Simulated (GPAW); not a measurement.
Here is a GPAW 26.7.0 calculation.

Contents of run.py:

```python
from ase import Atoms
from ase.calculators.mixing import SumCalculator
from ase.filters import FrechetCellFilter
from ase.io import write
from ase.optimize import BFGS
from dftd3.ase import DFTD3
from gpaw import GPAW, PW, setup_paths

setup_paths.insert(0, '.')

atoms = Atoms(['Si', 'Si'],
              cell=[[0.0, 2.7218511865, 2.7218511865],
                    [2.7218511865, 0.0, 2.7218511865],
                    [2.7218511865, 2.7218511865, 0.0]],
              scaled_positions=[[0.5, 0.5, 0.5],
                                [0.75, 0.75, 0.75]],
              pbc=True)

calc = GPAW(mode=PW(600),
            xc='PBEsol',
            kpts={'size': (8, 8, 8), 'gamma': True},
            occupations={'name': 'fermi-dirac', 'width': 0.05},
            nbands=11,
            convergence={'density': 1e-05, 'forces': 0.0001},
            maxiter=150,
            txt='gpaw.txt')
atoms.calc = SumCalculator([calc, DFTD3(method='pbesol', damping='d3bj')])
opt = BFGS(FrechetCellFilter(atoms), trajectory='relax.traj', logfile='-')
done = opt.run(fmax=0.02, steps=60)
calc.write('gs.gpw')
write('result.traj', atoms)
print('Converged:', done)
print('Cell:', atoms.cell.cellpar().round(4))
print('Volume:', round(atoms.get_volume(), 4))
print(atoms.get_scaled_positions().round(5))
```

Potentials or basis: PAW data sets generated in the run's folder for this functional, pw.

Launch:

```sh
$ gpaw-setup -f PBEsol Si
$ OMP_NUM_THREADS=1 python run.py
```

(1) Estimate the band gap on the k mesh.

(2) Predict the relaxed volume.

(3) Estimate the space group after relaxing (to 0.05 Å).

(4) Estimate the relaxed cell.

Answers

(1) 0.48 eV, indirect (least direct gap 2.53 eV).

(2) 19.68 Å³/atom.

(3) Fd-3m (No. 227).

(4) a = 3.818 Å, b = 3.818 Å, c = 3.818 Å, α = 60.00°, β = 60.00°, γ = 60.00°.

Caveat: the real-space grid changes only in steps as the cell moves.

Time and hardware: the PBEsol+D3(BJ) cell relaxation behind this (2 atoms in its input) took 59 s on one thread of Intel Xeon at 2.5 GHz (Skylake/Cascade Lake). The host was shared with other jobs.
